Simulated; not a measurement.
**OH on several surfaces: where does it stick?**

Plane-wave DFT, PBE+D3(BJ), scalar-relativistic PAW potentials, cutoff 420 eV, no spin-orbit coupling; collinear spin where a cell may carry moments. One OH on the relaxed slab of each surface, relaxed from 2 starts; the lowest end is kept. E_ads counts from the clean slab and the free molecule, negative is bound, no zero-point or thermal terms. A star marks a structure that wasn't matched here to a measured phase, so it may never have been made and needn't be stable; unstarred phases aren't always the most stable ones.

```tsv
surface	area per molecule (Å²)	slab thickness (Å)
HfO₂ (P4_2/nmc)*(101), top plane O	45	4.7
Si (Fd-3m)(111), top plane Si	51	3.9
W (Im-3m)(110), top plane W	28	4.5
AlN (P6_3mc)(100), top plane AlN	31	6.3
```

Task: Order the surfaces by binding, and say what becomes of the molecule.

Result:
| surface | E_ads (eV) | ends as | lowest atom over the slab (Å) |
| --- | --- | --- | --- |
| Si (Fd-3m)(111), top plane Si | -5.28 | one piece | 1.68 |
| W (Im-3m)(110), top plane W | -4.36 | one piece | 1.36 |
| AlN (P6_3mc)(100), top plane AlN | -3.46 | one piece | 1.65 |
| HfO₂ (P4_2/nmc)*(101), top plane O | -1.91 | one piece | 0.94 |

Task: What does that mean for selective growth or etching at 600 K?

Result: Where it stays in one piece the residence time is τ = 10⁻¹³ s × exp(−E_ads/k_BT): Si (Fd-3m)(111), top plane Si 10^31 s, W (Im-3m)(110), top plane W 10^24 s, AlN (P6_3mc)(100), top plane AlN 10^16 s, HfO₂ (P4_2/nmc)*(101), top plane O 10^3 s. Times of over a second mean that it doesn't desorb within a process step: it stays, reacts or is displaced. The spread of 3.37 eV between the strongest and the weakest surface is 65 k_BT, which favours Si (Fd-3m)(111), top plane Si. Selectivity in a process also hangs on barriers, coverage, defects and the groups that really cover the surface; few starts were tried, so lower ends can exist.

Spin-orbit coupling, left out, matters for the members with heavy elements. Spin was left out for Si (Fd-3m)(111), top plane Si, W (Im-3m)(110), top plane W, where a magnetic state may lie lower. The ideal cut has dangling bonds and almost no gap in Si (Fd-3m)(111), top plane Si; real faces reconstruct or are closed and bind more weakly. Slabs are thin, meshes coarse (errors of a tenth or two of an eV), and their faces ideal or simply closed, not reconstructed as in a reactor.

Cost: about 770 core-minutes for the runs cited, on Arm Neoverse N1, Arm Neoverse V1, Intel Xeon Platinum 8488C (Sapphire Rapids) and other processors (shared hosts).